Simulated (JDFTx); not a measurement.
Crystal: HgI2.

```xyz
6
Lattice="2.3668 -3.7041 0.0000 2.3668 3.7041 0.0000 0.0000 0.0000 13.9430" Properties=species:S:1:pos:R:3 pbc="T T T"
Hg    2.3668    1.1750    7.0259
Hg    2.3668   -1.1750    0.0544
I     2.3668   -0.6897    5.1742
I     2.3668    0.6897   12.1457
I     2.3668    3.0418    8.8789
I     2.3668   -3.0418    1.9074
```

* Program: JDFTx 1.7.0 (patched build)
* Task: relaxation of cell and atoms
* Functional: LDA
* Potentials or basis: PseudoDojo-SR-LDA-0.4.1-standard with smoothed tails
* Cutoff: 952 eV
* Density cutoff: 7619 eV
* k mesh: 3 × 3 × 1
* Occupations: fermi-dirac, width 0.05 eV
* Spin: no spin polarisation

At the start: pressure -1.1 GPa; volume 40.75 Å³/atom.

Problem. How do energy, volume and symmetry change on relaxing?

Solution. Over 26 steps the energy falls by 21.9 meV/atom and the volume is 36.45 Å³/atom (-10.5 %); space group Cmc2_1 (No. 36, to 0.05 Å).

Step by step:
| step | energy change (eV) | largest force (eV/Å) | pressure (GPa) | volume (Å³) |
| --- | --- | --- | --- | --- |
| 1 | 0.0000 | 0.1105 | -1.08 | 244.48 |
| 2 | -0.0079 | 0.0776 | -0.91 | 243.53 |
| 3 | -0.0221 | 0.1094 | -0.58 | 241.17 |
| 4 | -0.0368 | 0.1661 | -0.30 | 238.18 |
| 5 | -0.0651 | 0.3348 | 0.45 | 229.37 |
| 6 | -0.0660 | 0.5248 | 1.37 | 219.44 |
| 7 | -0.0660 | 0.5247 | 1.38 | 219.44 |
| 8 | -0.0787 | 0.4452 | 1.16 | 219.77 |
| 9 | -0.1146 | 0.1465 | 0.21 | 221.22 |
| 10 | -0.1185 | 0.0731 | -0.01 | 221.39 |
| 11 | -0.1203 | 0.0211 | -0.14 | 221.35 |
| 12 | -0.1235 | 0.0324 | -0.06 | 220.52 |
| 13 | -0.1271 | 0.0321 | 0.00 | 219.44 |
| 14 | -0.1307 | 0.0477 | 0.14 | 217.46 |
| 15 | -0.1310 | 0.0321 | 0.05 | 217.55 |
| 16 | -0.1312 | 0.0089 | 0.00 | 217.86 |
| 17 | -0.1312 | 0.0109 | -0.01 | 218.12 |
| 18 | -0.1312 | 0.0078 | -0.01 | 218.33 |
| 19 | -0.1313 | 0.0075 | 0.01 | 218.35 |
| 20 | -0.1313 | 0.0084 | 0.02 | 218.26 |
| 21 | -0.1313 | 0.0100 | 0.03 | 218.17 |
| 22 | -0.1314 | 0.0090 | 0.01 | 218.25 |
| 23 | -0.1314 | 0.0029 | 0.00 | 218.40 |
| 24 | -0.1315 | 0.0043 | -0.01 | 218.56 |
| 25 | -0.1315 | 0.0047 | -0.01 | 218.65 |
| 26 | -0.1315 | 0.0034 | 0.00 | 218.72 |

Final structure:
```
CELL_PARAMETERS angstrom
2.32291 -3.69227 0.00000
2.32291 3.69227 0.00000
0.00000 0.00000 12.75095
ATOMIC_POSITIONS crystal
Hg 0.34494 0.65506 0.50283
Hg 0.65506 0.34494 0.00283
I 0.61626 0.38374 0.36724
I 0.38374 0.61626 0.86724
I 0.07838 0.92162 0.64173
I 0.92162 0.07838 0.14173
```

Caveat: the k mesh is coarse (spacing up to 0.53 Å⁻¹), so the values aren't converged; the plane waves are those of the starting cell, so after so large a change of volume the result is rough; the volume moved by -11 % from the deposited cell, more than functionals usually miss.

Cost: the LDA cell relaxation behind this (6 atoms in its input) needed 27 min of wall time on 2 threads of Intel Xeon Platinum 8375C (Ice Lake). Command: `jdftx -c 2 -i HgI2.in -o HgI2.out`. The host was shared, so the time is rough.
